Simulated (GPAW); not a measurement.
# Mg (P6_3/mmc) in GPAW: notebook

Aim: see how the results for Mg move with the level of theory and the settings. Levels: RPBE, revPBE, revPBE+D3(BJ). Tasks: relaxation of cell and atoms.

All numbers are computed with GPAW 26.7.0; they aren't measurements. Logs are shortened: lines on timing, memory, paths and dates and some standing lists are left out, and cuts for length are marked. The log counts tension as positive stress, the text compression.

### Step 1. The crystal as given

It takes space group P6_3/mmc (No. 194, hexagonal). Conventional cell: a = 3.209 Å, b = 3.209 Å, c = 5.210 Å, α = 90.00°, β = 90.00°, γ = 120.00°. Around Mg (site symmetry -6m2) lie 12 Mg at 3.20 to 3.21 Å.

### Step 2. Relaxation of cell and atoms, RPBE

Contents of run.py:

```python
from ase.filters import FrechetCellFilter
from ase.io import read, write
from ase.optimize import BFGS
from gpaw import GPAW, PW

atoms = read('Mg.xyz')

calc = GPAW(mode=PW(800),
            xc='RPBE',
            kpts={'size': (10, 10, 5), 'gamma': True},
            occupations={'name': 'fermi-dirac', 'width': 0.05},
            nbands=19,
            convergence={'density': 1e-05, 'forces': 0.0001},
            maxiter=150,
            txt='gpaw.txt')
atoms.calc = calc
opt = BFGS(FrechetCellFilter(atoms), trajectory='relax.traj', logfile='-')
done = opt.run(fmax=0.02, steps=100)
calc.write('gs.gpw')
write('result.traj', atoms)
print('Converged:', done)
print('Cell:', atoms.cell.cellpar().round(4))
print('Volume:', round(atoms.get_volume(), 4))
print(atoms.get_scaled_positions().round(5))
```

Contents of Mg.xyz:

```xyz
2
Lattice="3.2093000000 0.0000000000 0.0000000000 -1.6046500000 2.7793353284 0.0000000000 0.0000000000 0.0000000000 5.2103000000" Properties=species:S:1:pos:R:3 pbc="T T T"
Mg     1.6046500002      0.9264451094      3.9077250000
Mg    -0.0000000002      1.8528902190      1.3025750000
```

Potentials or basis: the program's PAW data sets (release 1.2.1) made for this functional, pw.

On the command line:

```sh
$ OMP_NUM_THREADS=1 python run.py
```

gpaw.txt:

```text
__  _  _
 | _ |_)|_||  |
 |__||  | ||/\| - 26.7.0

Input parameters:
  mode=PW(ecut=800.0),
  convergence={'density': 1e-05, 'forces': 0.0001},
  kpts=MonkhorstPack(size=(10, 10, 5), gamma=True),
  maxiter=150,
  nbands=19,
  occupations=Occupations(name='fermi-dirac', width=0.05),
  xc=XC(name='RPBE')

Diagonalizing LCAO Hamiltonian
Converting LCAO to pw mode

           Mg

        Mg

Atoms  # Å, Bohr magnetons
|   | symbol |         x |        y |        z |    initial magnetic moments |
|---|--------|-----------|----------|----------|-----------------------------|
| 0 |     Mg |  1.604650 | 0.926445 | 3.907725 | ( 0.0000,  0.0000,  0.0000) |
| 1 |     Mg | -0.000000 | 1.852890 | 1.302575 | ( 0.0000,  0.0000,  0.0000) |

Unit cell  # Å
| periodic |         x |        y |        z |  lengths |     angles |
|----------|-----------|----------|----------|----------|------------|
|      yes |  3.209300 | 0.000000 | 0.000000 | 3.209300 |  90.000000 |
|      yes | -1.604650 | 2.779335 | 0.000000 | 3.209300 |  90.000000 |
|      yes |  0.000000 | 0.000000 | 5.210300 | 5.210300 | 120.000000 |

Number of symmetries: 12
Symmetry operations  # r_c * U_cc + t_c -> r_c
|    | kind |            matrix            |
|----|------|------------------------------|
|  0 |  σ   |  1, 1, 0,  0,-1, 0,  0, 0, 1 |
|  1 |  S6  |  1, 1, 0, -1, 0, 0,  0, 0,-1 |
|  2 |  E   |  1, 0, 0,  0, 1, 0,  0, 0, 1 |
|  3 |  C2  |  1, 0, 0, -1,-1, 0,  0, 0,-1 |
|  4 |  C2  |  0, 1, 0,  1, 0, 0,  0, 0,-1 |
|  5 |  C3  |  0, 1, 0, -1,-1, 0,  0, 0, 1 |
|  6 |  S6  |  0,-1, 0,  1, 1, 0,  0, 0,-1 |
|  7 |  σ   |  0,-1, 0, -1, 0, 0,  0, 0, 1 |
|  8 |  σ   | -1, 0, 0,  1, 1, 0,  0, 0, 1 |
[... 168 lines left out ...]
Stress tensor  # eV/Ang^3
|         x |         y |         z |
|-----------|-----------|-----------|
| -0.001850 | -0.000000 |  0.000000 |
| -0.000000 | -0.001850 |  0.000000 |
|  0.000000 |  0.000000 | -0.008401 |

Forces  # eV/Ang
|        x |        y |        z |
|----------|----------|----------|
|  0.00000 | -0.00000 | -0.00001 |  # Mg   0
| -0.00000 |  0.00000 |  0.00001 |  # Mg   1

Interpolating wave functions to new cell

           Mg

        Mg

Atoms  # Å, Bohr magnetons
|   | symbol |         x |        y |        z |    initial magnetic moments |
|---|--------|-----------|----------|----------|-----------------------------|
| 0 |     Mg |  1.605143 | 0.926730 | 3.913178 | ( 0.0000,  0.0000,  0.0000) |
| 1 |     Mg | -0.000000 | 1.853459 | 1.304393 | ( 0.0000,  0.0000,  0.0000) |

Unit cell  # Å
| periodic |         x |         y |         z |  lengths |     angles |
|----------|-----------|-----------|-----------|----------|------------|
|      yes |  3.210286 |  0.000000 | -0.000000 | 3.210286 |  90.000000 |
|      yes | -1.605143 |  2.780189 | -0.000000 | 3.210286 |  90.000000 |
|      yes | -0.000000 | -0.000000 |  5.217570 | 5.217570 | 120.000000 |

Number of symmetries: 12
Symmetry operations  # r_c * U_cc + t_c -> r_c
|    | kind |            matrix            |
|----|------|------------------------------|
|  0 |  σ   |  1, 1, 0,  0,-1, 0,  0, 0, 1 |
|  1 |  S6  |  1, 1, 0, -1, 0, 0,  0, 0,-1 |
|  2 |  E   |  1, 0, 0,  0, 1, 0,  0, 0, 1 |
|  3 |  C2  |  1, 0, 0, -1,-1, 0,  0, 0,-1 |
|  4 |  C2  |  0, 1, 0,  1, 0, 0,  0, 0,-1 |
|  5 |  C3  |  0, 1, 0, -1,-1, 0,  0, 0, 1 |
|  6 |  S6  |  0,-1, 0,  1, 1, 0,  0, 0,-1 |
|  7 |  σ   |  0,-1, 0, -1, 0, 0,  0, 0, 1 |
|  8 |  σ   | -1, 0, 0,  1, 1, 0,  0, 0, 1 |
[... 184 lines left out ...]
Atoms  # Å, Bohr magnetons
|   | symbol |         x |        y |        z |    initial magnetic moments |
|---|--------|-----------|----------|----------|-----------------------------|
| 0 |     Mg |  1.611258 | 0.930260 | 3.998502 | ( 0.0000,  0.0000,  0.0000) |
| 1 |     Mg | -0.000000 | 1.860521 | 1.332839 | ( 0.0000,  0.0000,  0.0000) |

Unit cell  # Å
| periodic |         x |         y |        z |  lengths |     angles |
|----------|-----------|-----------|----------|----------|------------|
[... 47 lines left out ...]
|      yes | -1.609938 | 2.788494 | 0.000000 | 3.219876 |  90.000000 |
|      yes | -0.000000 | 0.000000 | 5.325360 | 5.325360 | 120.000000 |

Number of symmetries: 12
Symmetry operations  # r_c * U_cc + t_c -> r_c
|    | kind |            matrix            |
|----|------|------------------------------|
|  0 |  σ   |  1, 1, 0,  0,-1, 0,  0, 0, 1 |
|  1 |  S6  |  1, 1, 0, -1, 0, 0,  0, 0,-1 |
|  2 |  E   |  1, 0, 0,  0, 1, 0,  0, 0, 1 |
|  3 |  C2  |  1, 0, 0, -1,-1, 0,  0, 0,-1 |
|  4 |  C2  |  0, 1, 0,  1, 0, 0,  0, 0,-1 |
|  5 |  C3  |  0, 1, 0, -1,-1, 0,  0, 0, 1 |
|  6 |  S6  |  0,-1, 0,  1, 1, 0,  0, 0,-1 |
|  7 |  σ   |  0,-1, 0, -1, 0, 0,  0, 0, 1 |
|  8 |  σ   | -1, 0, 0,  1, 1, 0,  0, 0, 1 |
[... 162 lines left out ...]
No gap
No difference between direct/indirect transitions

Stress tensor  # eV/Ang^3
|        x |         y |         z |
|----------|-----------|-----------|
| 0.003546 |  0.000000 |  0.000000 |
| 0.000000 |  0.003546 | -0.000000 |
| 0.000000 | -0.000000 | -0.001295 |

Forces  # eV/Ang
|        x |       y |        z |
|----------|---------|----------|
| -0.00000 | 0.00000 |  0.00002 |  # Mg   0
|  0.00000 | 0.00000 | -0.00002 |  # Mg   1
[... 7 lines left out ...]
Atoms  # Å, Bohr magnetons
|   | symbol |         x |        y |        z |    initial magnetic moments |
|---|--------|-----------|----------|----------|-----------------------------|
| 0 |     Mg |  1.603420 | 0.925735 | 3.993953 | ( 0.0000,  0.0000,  0.0000) |
| 1 |     Mg | -0.000000 | 1.851470 | 1.331319 | ( 0.0000,  0.0000,  0.0000) |

Unit cell  # Å
| periodic |         x |         y |         z |  lengths |     angles |
|----------|-----------|-----------|-----------|----------|------------|
|      yes |  3.206841 | -0.000000 | -0.000000 | 3.206841 |  90.000000 |
|      yes | -1.603420 |  2.777205 |  0.000000 | 3.206841 |  90.000000 |
|      yes | -0.000000 |  0.000000 |  5.325272 | 5.325272 | 120.000000 |

Number of symmetries: 12
Symmetry operations  # r_c * U_cc + t_c -> r_c
|    | kind |            matrix            |
|----|------|------------------------------|
|  0 |  σ   |  1, 1, 0,  0,-1, 0,  0, 0, 1 |
|  1 |  S6  |  1, 1, 0, -1, 0, 0,  0, 0,-1 |
|  2 |  E   |  1, 0, 0,  0, 1, 0,  0, 0, 1 |
|  3 |  C2  |  1, 0, 0, -1,-1, 0,  0, 0,-1 |
|  4 |  C2  |  0, 1, 0,  1, 0, 0,  0, 0,-1 |
|  5 |  C3  |  0, 1, 0, -1,-1, 0,  0, 0, 1 |
|  6 |  S6  |  0,-1, 0,  1, 1, 0,  0, 0,-1 |
|  7 |  σ   |  0,-1, 0, -1, 0, 0,  0, 0, 1 |
|  8 |  σ   | -1, 0, 0,  1, 1, 0,  0, 0, 1 |
[... 112 lines left out ...]
SCF iterations
|iter     | |      energy | eigst |  dens |force |
|---------|-|-------------|-------|-------|------|
|iter:   1| |   -2.866543 | -1.75 |       |      |
|iter:   2| |   -2.866574 | -3.68 | -2.96 |      |
|iter:   3| |   -2.866519c| -4.79 | -2.98 |      |
|iter:   4| |   -2.866518c| -5.83 | -3.62 |      |
|iter:   5| |   -2.866518c| -7.36 | -4.40 |      |
|iter:   6| |   -2.866518c| -7.56c| -4.89 |      |
|iter:   7| |   -2.866518c| -7.91c| -5.62c|      |
|iter:   8| |   -2.866518c| -8.50c| -6.32c|-4.94c|

Converged in 8 steps
Energy contributions relative to reference atoms: (reference = -10905.270359)
[... 60 lines left out ...]
Atoms  # Å, Bohr magnetons
|   | symbol |         x |        y |        z |    initial magnetic moments |
|---|--------|-----------|----------|----------|-----------------------------|
| 0 |     Mg |  1.599297 | 0.923354 | 4.005539 | ( 0.0000,  0.0000,  0.0000) |
| 1 |     Mg | -0.000000 | 1.846709 | 1.335180 | ( 0.0000,  0.0000,  0.0000) |

Unit cell  # Å
| periodic |         x |        y |         z |  lengths |     angles |
|----------|-----------|----------|-----------|----------|------------|
|      yes |  3.198593 | 0.000000 | -0.000000 | 3.198593 |  90.000000 |
|      yes | -1.599297 | 2.770063 |  0.000000 | 3.198593 |  90.000000 |
|      yes | -0.000000 | 0.000000 |  5.340718 | 5.340718 | 120.000000 |

Number of symmetries: 12
Symmetry operations  # r_c * U_cc + t_c -> r_c
|    | kind |            matrix            |
|----|------|------------------------------|
|  0 |  σ   |  1, 1, 0,  0,-1, 0,  0, 0, 1 |
|  1 |  S6  |  1, 1, 0, -1, 0, 0,  0, 0,-1 |
|  2 |  E   |  1, 0, 0,  0, 1, 0,  0, 0, 1 |
|  3 |  C2  |  1, 0, 0, -1,-1, 0,  0, 0,-1 |
|  4 |  C2  |  0, 1, 0,  1, 0, 0,  0, 0,-1 |
|  5 |  C3  |  0, 1, 0, -1,-1, 0,  0, 0, 1 |
|  6 |  S6  |  0,-1, 0,  1, 1, 0,  0, 0,-1 |
|  7 |  σ   |  0,-1, 0, -1, 0, 0,  0, 0, 1 |
|  8 |  σ   | -1, 0, 0,  1, 1, 0,  0, 0, 1 |
[... 166 lines left out ...]
Stress tensor  # eV/Ang^3
|         x |         y |         z |
|-----------|-----------|-----------|
| -0.000110 | -0.000000 |  0.000000 |
| -0.000000 | -0.000110 | -0.000000 |
|  0.000000 | -0.000000 | -0.000676 |

Forces  # eV/Ang
|        x |        y |        z |
|----------|----------|----------|
| -0.00000 | -0.00000 | -0.00002 |  # Mg   0
|  0.00000 |  0.00000 |  0.00002 |  # Mg   1

# Writing to gs.gpw (mode='')
```

Run time: 2.9 min. Hardware: 1 thread of Arm Neoverse V2, shared host; peak memory 0.37 GiB.

Results:

```yaml
Free_energy: -2.8715 eV
Relaxed_volume: 23.66 Å³/atom
Relaxed_cell: a = 3.199 Å, b = 3.199 Å, c = 5.341 Å, α = 90.00°, β = 90.00°, γ = 120.00°
Space_group_after_relaxing_to_0.05_Å: P6_3/mmc (No. 194)
Energy_gained_by_relaxing: 3.9 meV/atom
Ionic_steps: 6
Pressure_after_relaxing: 0.0 GPa
Band_gap_on_the_k_mesh: none (metal or under the smearing width)
```

Step by step:
| step | energy change (eV) | largest force (eV/Å) | pressure (GPa) | volume (Å³) |
| --- | --- | --- | --- | --- |
| 1 | 0.0000 | 0.0000 | 0.65 | 46.47 |
| 2 | -0.0006 | 0.0000 | 0.58 | 46.57 |
| 3 | -0.0058 | 0.0000 | -0.40 | 47.95 |
| 4 | -0.0061 | 0.0000 | -0.31 | 47.81 |
| 5 | -0.0072 | 0.0000 | -0.03 | 47.43 |
| 6 | -0.0078 | 0.0000 | 0.05 | 47.32 |

Final structure:
```
Mg
1.0
     3.19859    0.00000    0.00000
    -1.59930    2.77006    0.00000
     0.00000    0.00000    5.34072
Mg
2
Direct
  0.66667 0.33333 0.75000
  0.33333 0.66667 0.25000
```

Caveat: the real-space grid changes only in steps as the cell moves. RPBE and its kin give volumes clearly too large for solids.

### Step 3. Relaxation of cell and atoms, revPBE

Changes to run.py since step 2:

```diff
@@ -2,3 +2,3 @@
 from ase.io import read, write
-from ase.optimize import BFGS
+from ase.optimize import LBFGS
 from gpaw import GPAW, PW
@@ -8,3 +8,3 @@
 calc = GPAW(mode=PW(800),
-            xc='RPBE',
+            xc='revPBE',
             kpts={'size': (10, 10, 5), 'gamma': True},
@@ -16,4 +16,4 @@
 atoms.calc = calc
-opt = BFGS(FrechetCellFilter(atoms), trajectory='relax.traj', logfile='-')
-done = opt.run(fmax=0.02, steps=100)
+opt = LBFGS(FrechetCellFilter(atoms), trajectory='relax.traj', logfile='-')
+done = opt.run(fmax=0.01, steps=60)
 calc.write('gs.gpw')
```

Mg.xyz is that of step 2.

Potentials or basis: the program's PAW data sets (release 1.2.1) made for this functional, pw.

On the command line:

```sh
$ OMP_NUM_THREADS=1 python run.py
```

Wall time 3.7 min (1 thread of Arm Neoverse V2, shared host); peak memory 0.43 GiB.

The run converged. Its results:

* Free energy: -2.9179 eV
* Relaxed volume: 23.57 Å³/atom
* Relaxed cell: a = 3.193 Å, b = 3.193 Å, c = 5.339 Å, α = 90.00°, β = 90.00°, γ = 120.00°
* Space group after relaxing (to 0.05 Å): P6_3/mmc (No. 194)
* Energy gained by relaxing: 3.5 meV/atom
* Ionic steps: 9
* Pressure after relaxing: 0.0 GPa
* Band gap on the k mesh: none (metal or under the smearing width)

Step by step:
```
step  energy change (eV)  largest force (eV/Å)  pressure (GPa)  volume (Å³)
   1              0.0000                0.0000            0.45        46.47
   2             -0.0004                0.0000            0.40        46.54
   3             -0.0050                0.0000           -0.65        48.07
   4             -0.0055                0.0000           -0.24        47.45
   5             -0.0059                0.0000           -0.29        47.53
   6             -0.0065                0.0000           -0.29        47.53
   7             -0.0069                0.0000           -0.18        47.38
   8             -0.0071                0.0000           -0.04        47.19
   9             -0.0071                0.0000            0.00        47.13
```

Final structure:
```xyz
2
Lattice="3.1928 0.0000 0.0000 -1.5964 2.7650 0.0000 0.0000 0.0000 5.3392" Properties=species:S:1:pos:R:3 pbc="T T T"
Mg    1.5964    0.9217    4.0044
Mg    0.0000    1.8434    1.3348
```

Levels at points of the mesh, in eV from the Fermi level:
| k point | band 8 | band 9 | band 10 | band 11 | band 12 | band 13 |
| --- | --- | --- | --- | --- | --- | --- |
| (0.00, 0.00, 0.00) | -42.96 | -6.87 | -1.85 | -1.53 | 11.06 | 11.06 |
| (0.50, 0.50, 0.00) | -42.96 | -2.09 | -2.04 | 2.54 | 2.88 | 2.99 |

Caveat: the real-space grid changes only in steps as the cell moves.

### Step 4. Relaxation of cell and atoms, revPBE+D3(BJ)

Contents of run.py:

```python
from ase import Atoms
from ase.calculators.mixing import SumCalculator
from ase.filters import FrechetCellFilter
from ase.io import write
from ase.optimize import FIRE
from dftd3.ase import DFTD3
from gpaw import GPAW, PW

atoms = Atoms(['Mg', 'Mg'],
              cell=[[3.2093, 0.0, 0.0],
                    [-1.60465, 2.7793353284, 0.0],
                    [0.0, 0.0, 5.2103]],
              scaled_positions=[[0.6666666667, 0.3333333333, 0.75],
                                [0.3333333333, 0.6666666667, 0.25]],
              pbc=True)

calc = GPAW(mode=PW(800),
            xc='revPBE',
            kpts={'size': (10, 10, 5), 'gamma': True},
            occupations={'name': 'fermi-dirac', 'width': 0.05},
            nbands=19,
            convergence={'density': 1e-05, 'forces': 0.0001},
            maxiter=150,
            txt='gpaw.txt')
atoms.calc = SumCalculator([calc, DFTD3(method='revpbe', damping='d3bj')])
opt = FIRE(FrechetCellFilter(atoms), trajectory='relax.traj', logfile='-')
done = opt.run(fmax=0.02, steps=40)
calc.write('gs.gpw')
write('result.traj', atoms)
print('Converged:', done)
print('Cell:', atoms.cell.cellpar().round(4))
print('Volume:', round(atoms.get_volume(), 4))
print(atoms.get_scaled_positions().round(5))
```

On the command line:

```sh
$ OMP_NUM_THREADS=1 python run.py
```

Run time: 11 min. Hardware: 1 thread of Arm Neoverse V1, shared host; peak memory 0.42 GiB.

It converged, with:

```
Free energy                            : -4.0305 eV
Relaxed volume                         : 21.29 Å³/atom
Relaxed cell                           : a = 3.091 Å, b = 3.091 Å, c = 5.147 Å, α = 90.00°, β = 90.00°, γ = 120.00°
Space group after relaxing (to 0.05 Å) : P6_3/mmc (No. 194)
Energy gained by relaxing              : 24.2 meV/atom
Ionic steps                            : 25
Pressure after relaxing                : -0.1 GPa
Band gap on the k mesh                 : none (metal or under the smearing width)
Dispersion energy per atom             : -0.584 eV
```

Stress tensor (GPa, compression positive):
```
-0.14  0.00  0.00
 0.00 -0.14  0.00
 0.00  0.00 -0.05
```

The path:
| step | energy change (eV) | largest force (eV/Å) | pressure (GPa) | volume (Å³) |
| --- | --- | --- | --- | --- |
| 1 | 0.0000 | 0.0000 | -3.17 | 46.47 |
| 2 | -0.0063 | 0.0000 | -2.97 | 46.16 |
| 3 | -0.0173 | 0.0000 | -2.57 | 45.55 |
| 4 | -0.0299 | 0.0000 | -1.96 | 44.70 |
| 5 | -0.0406 | 0.0000 | -1.15 | 43.69 |
| 6 | -0.0461 | 0.0000 | -0.17 | 42.60 |
| 7 | -0.0451 | 0.0000 | 0.88 | 41.59 |
| 8 | -0.0452 | 0.0000 | 0.86 | 41.61 |
| 9 | -0.0454 | 0.0000 | 0.82 | 41.65 |
| 10 | -0.0457 | 0.0000 | 0.77 | 41.70 |
| 11 | -0.0461 | 0.0000 | 0.70 | 41.77 |
| 12 | -0.0465 | 0.0000 | 0.61 | 41.85 |
| 13 | -0.0469 | 0.0000 | 0.52 | 41.94 |
| 14 | -0.0473 | 0.0000 | 0.41 | 42.05 |
| 15 | -0.0477 | 0.0000 | 0.29 | 42.17 |
| 16 | -0.0481 | 0.0000 | 0.14 | 42.32 |
| 17 | -0.0483 | 0.0000 | -0.01 | 42.48 |
| 18 | -0.0484 | 0.0000 | -0.16 | 42.64 |
| 19 | -0.0484 | 0.0000 | -0.16 | 42.63 |
| 20 | -0.0484 | 0.0000 | -0.15 | 42.63 |
| 21 | -0.0484 | 0.0000 | -0.15 | 42.63 |
| 22 | -0.0485 | 0.0000 | -0.14 | 42.62 |
| 23 | -0.0485 | 0.0000 | -0.13 | 42.61 |
| 24 | -0.0485 | 0.0000 | -0.12 | 42.60 |
| 25 | -0.0485 | 0.0000 | -0.11 | 42.59 |

Final structure:
```
Mg
1.0
     3.09091    0.00000    0.00000
    -1.54545    2.67681    0.00000
     0.00000    0.00000    5.14742
Mg
2
Direct
  0.66667 0.33333 0.75000
  0.33333 0.66667 0.25000
```

Levels at points of the mesh, in eV from the Fermi level:
```tsv
k point	band 7	band 8	band 9	band 10	band 11	band 12	band 13	band 14
(0.00, 0.00, 0.00)	-42.80	-42.80	-7.32	-2.02	-1.50	11.63	11.63	11.99
(0.50, 0.50, 0.00)	-42.81	-42.81	-2.28	-2.15	2.68	2.91	3.30	3.76
```

Caveat: the real-space grid changes only in steps as the cell moves; pairwise dispersion overbinds metals, which lowers pressure and volume.

### Step 5. Overview

| level | optimizer | fmax | max steps | gap on the mesh (eV) | pressure (GPa) | relaxed volume (Å³/atom) |
| --- | --- | --- | --- | --- | --- | --- |
| RPBE | BFGS | 0.02 eV/Å | 100 | none | 0.0 | 23.66 |
| revPBE | LBFGS | 0.01 eV/Å | 60 | none | 0.0 | 23.57 |
| revPBE+D3(BJ) | FIRE | 0.02 eV/Å | 40 | none | -0.1 | 21.29 |

Alike in all rows: task relaxation of cell and atoms; potentials or basis the program's PAW data sets (release 1.2.1) made for this functional, pw; no spin polarisation; cell relaxed; k mesh 10 × 10 × 5; cutoff (eV) 800; smearing fermi-dirac 0.05 eV.

Caveats: the real-space grid changes only in steps as the cell moves; pairwise dispersion overbinds metals, which lowers pressure and volume (some runs).

Absolute energies hang on the potentials; compare differences alone.
